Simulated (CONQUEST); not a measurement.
A run of CONQUEST 1.3:

File Conquest_input:

```
IO.Title BaO
IO.Coordinates coords.dat
IO.FractionalAtomicCoords T
IO.Iprint 2
IO.Iprint_init 1
General.NumberOfSpecies 2
General.PseudopotentialType hamann
AtomMove.TypeOfRun static
AtomMove.FullStress T
Grid.GridCutoff 150
DM.SolutionMethod diagon
Diag.MPMesh T
Diag.GammaCentred T
Diag.MPMeshX 7
Diag.MPMeshY 7
Diag.MPMeshZ 5
Diag.kT 0.00183747
minE.SCTolerance 1e-6
SC.MaxIters 100
IO.AtomChargeOutput T
%block ChemicalSpeciesLabel
1 137.330 Ba
2 16.000 O
%endblock
```

coords.dat

```
    7.3493098661     0.0000000000     0.0000000000
    0.0000000000     7.3493098661     0.0000000000
    0.0000000000     0.0000000000    10.3934936854
4
  0.0050710000   0.9886600000   0.9990760000 1 T T T
  0.5050710000   0.4886600000   0.4990760000 1 T T T
  0.0079630000   0.9985450000   0.5047750000 2 T T T
  0.5079630000   0.4985450000   0.0047750000 2 T T T
```

Potentials or basis: PseudoDojo NC PBE, SZ, grid cutoff 150 Ha.

Launch:

```sh
$ OMP_NUM_THREADS=1 Conquest
```

Hardware: 1 thread of Intel(R) Xeon(R) Platinum 8488C (Sapphire Rapids) (shared host).

**Question.** Estimate the wall time of this run.

**Answer.** It took 24 s on 1 thread of Intel(R) Xeon(R) Platinum 8488C (Sapphire Rapids) (shared host), peak memory 0.57 GiB. Counts: scf iterations 7, k points 123, basis 18.
